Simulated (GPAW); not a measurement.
Set up this calculation in GPAW 26.7.0, as an ASE script.

```
Task                : relaxation of cell and atoms
Functional          : PBEsol
Potentials or basis : PAW data sets generated in the run's folder for this functional
Cutoff              : 600 eV
Basis               : pw
k mesh              : 3 × 3 × 3
Occupations         : fermi-dirac, width 0.05 eV
Spin                : no spin polarisation
Maxiter             : 150
Optimizer           : BFGS
Fmax                : 0.02 eV/Å
Max steps           : 60
Convergence         : density=1e-05 forces=0.0001
```

The system is ZnS2.

```xyz
12
Lattice="5.9454 0.0000 0.0000 0.0000 5.9454 0.0000 0.0000 0.0000 5.9454" Properties=species:S:1:pos:R:3 pbc="T T T"
Zn    0.0000    0.0000    0.0000
Zn    0.0000    2.9727    2.9727
Zn    2.9727    0.0000    2.9727
Zn    2.9727    2.9727    0.0000
S     2.3767    2.3767    2.3767
S     3.5687    5.3494    0.5960
S     0.5960    3.5687    5.3494
S     5.3494    0.5960    3.5687
S     3.5687    3.5687    3.5687
S     2.3767    0.5960    5.3494
S     5.3494    2.3767    0.5960
S     0.5960    5.3494    2.3767
```

The cell comes from a database or a generator and needn't be the stable form of this composition.

One way to write it, as run:

run.py

```python
from ase import Atoms
from ase.filters import FrechetCellFilter
from ase.io import write
from ase.optimize import BFGS
from gpaw import GPAW, PW, setup_paths

setup_paths.insert(0, '.')

atoms = Atoms(['Zn', 'Zn', 'Zn', 'Zn', 'S', 'S', 'S', 'S', 'S', 'S', 'S', 'S'],
              cell=[[5.94543046, 0.0, 0.0],
                    [0.0, 5.94543046, 0.0],
                    [0.0, 0.0, 5.94543046]],
              scaled_positions=[[0.0, 0.0, 0.0],
                                [0.0, 0.5, 0.5],
                                [0.5, 0.0, 0.5],
                                [0.5, 0.5, 0.0],
                                [0.39975361, 0.39975361, 0.39975361],
                                [0.60024639, 0.89975361, 0.10024639],
                                [0.10024639, 0.60024639, 0.89975361],
                                [0.89975361, 0.10024639, 0.60024639],
                                [0.60024639, 0.60024639, 0.60024639],
                                [0.39975361, 0.10024639, 0.89975361],
                                [0.89975361, 0.39975361, 0.10024639],
                                [0.10024639, 0.89975361, 0.39975361]],
              pbc=True)

calc = GPAW(mode=PW(600),
            xc='PBEsol',
            kpts={'size': (3, 3, 3), 'gamma': True},
            occupations={'name': 'fermi-dirac', 'width': 0.05},
            nbands=76,
            convergence={'density': 1e-05, 'forces': 0.0001},
            maxiter=150,
            txt='gpaw.txt')
atoms.calc = calc
opt = BFGS(FrechetCellFilter(atoms), trajectory='relax.traj', logfile='-')
done = opt.run(fmax=0.02, steps=60)
calc.write('gs.gpw')
write('result.traj', atoms)
print('Converged:', done)
print('Cell:', atoms.cell.cellpar().round(4))
print('Volume:', round(atoms.get_volume(), 4))
print(atoms.get_scaled_positions().round(5))
```

Potentials or basis: PAW data sets generated in the run's folder for this functional, pw.

Launch:

```sh
$ gpaw-setup -f PBEsol S Zn
$ OMP_NUM_THREADS=1 python run.py
```

It gave:

The relaxed volume is 16.99 Å³/atom, the relaxed cell is a = 5.886 Å, b = 5.886 Å, c = 5.886 Å, α = 90.00°, β = 90.00°, γ = 90.00° and the space group after relaxing (to 0.05 Å) is Pa-3 (No. 205). The energy gained by relaxing is 4.3 meV/atom and the ionic steps are 8. The pressure after relaxing is 0.0 GPa. The largest force after relaxing is 0.013 eV/Å and the band gap on the k mesh is 1.46 eV, direct.

Caveat: the real-space grid changes only in steps as the cell moves; an odd mesh through Γ misses points on the zone boundary, where band edges often lie.

Wall time 4.2 min on 1 thread of AMD EPYC 9R45 96-Core Processor (Zen 5) (shared host), peak memory 0.39 GiB.
